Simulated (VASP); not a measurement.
InAs: band structure with TPSS

The system is InAs.

```xyz
4
Lattice="4.3114 0.0000 0.0000 -2.1557 3.7338 0.0000 0.0000 0.0000 7.0888" Properties=species:S:1:pos:R:3 pbc="T T T"
In    0.0000    2.4892    0.0042
In    2.1557    1.2446    3.5486
As    0.0000    2.4892    2.6577
As    2.1557    1.2446    6.2021
```

Measurements of this composition are mostly on another form, of space group No. 216.

```json
{"Program": "VASP 6.6.1", "Task": "band structure", "Functional": "TPSS", "Potentials or basis": "VASP PAW PBE potentials, release 64 (In_d, As)", "Cutoff": "520 eV", "k mesh": "7 × 7 × 4", "Occupations": "fermi-dirac, width 0.05 eV", "Spin": "no spin polarisation", "Further INCAR settings": "ALGO = Normal; EDIFF = 1e-06; NBANDS = 26"}
```

- Pressure: 1.3 GPa
- Largest force: 0.003 eV/Å
- Band gap along the path: none (metal or under the smearing width)

Forces in eV/Å, atoms in the order of the input:
```
In   0.000  0.000  0.003
In   0.000  0.000  0.003
As   0.000  0.000 -0.003
As   0.000  0.000 -0.003
```

Stress tensor (GPa, compression positive):
```
1.35 0.00 0.00
0.00 1.35 0.00
0.00 0.00 1.17
```

Levels at the corners of the path, in eV from the Fermi level:
```csv
point,band 14,band 15,band 16,band 17,band 18,band 19,band 20,band 21,band 22,band 23
Γ,-1.04,-1.04,-0.26,-0.10,-0.03,-0.03,0.73,3.84,3.84,4.14
M,-5.02,-3.43,-2.30,-1.94,-1.02,1.66,2.10,3.65,4.70,5.39
M,-5.02,-3.43,-2.30,-1.94,-1.02,1.66,2.10,3.65,4.70,5.39
K,-5.36,-3.77,-2.53,-2.53,-2.29,2.59,4.09,4.09,6.03,6.03
K,-5.36,-3.77,-2.53,-2.53,-2.29,2.59,4.09,4.09,6.03,6.03
Γ,-1.04,-1.04,-0.26,-0.10,-0.03,-0.03,0.73,3.84,3.84,4.14
Γ,-1.04,-1.04,-0.26,-0.10,-0.03,-0.03,0.73,3.84,3.84,4.14
A,-3.74,-0.59,-0.59,-0.59,-0.59,1.28,1.28,4.47,4.47,4.47
A,-3.74,-0.59,-0.59,-0.59,-0.59,1.28,1.28,4.47,4.47,4.47
L,-5.72,-1.85,-1.85,-1.75,-1.75,1.44,1.44,3.18,3.18,6.54
L,-5.72,-1.85,-1.85,-1.75,-1.75,1.44,1.44,3.18,3.18,6.54
H,-5.70,-3.16,-3.16,-1.47,-1.47,2.16,2.16,4.63,4.63,5.54
H,-5.70,-3.16,-3.16,-1.47,-1.47,2.16,2.16,4.63,4.63,5.54
A,-3.74,-0.59,-0.59,-0.59,-0.59,1.28,1.28,4.47,4.47,4.47
L,-5.72,-1.85,-1.85,-1.75,-1.75,1.44,1.44,3.18,3.18,6.54
M,-5.02,-3.43,-2.30,-1.94,-1.02,1.66,2.10,3.65,4.70,5.39
K,-5.36,-3.77,-2.53,-2.53,-2.29,2.59,4.09,4.09,6.03,6.03
H,-5.70,-3.16,-3.16,-1.47,-1.47,2.16,2.16,4.63,4.63,5.54
```

Run time: 5.9 min on 1 thread of Intel(R) Xeon(R) 6975P-C (Granite Rapids), with other jobs on the host, peak memory 0.29 GiB.

Caveat: the PAW data sets were made with another functional, which shifts forces and pressure a little; spin-orbit coupling is left out, which moves the levels of the heavy elements; this crystal is a semiconductor, whose small gap the functional closes, so the metal is an error of the method.
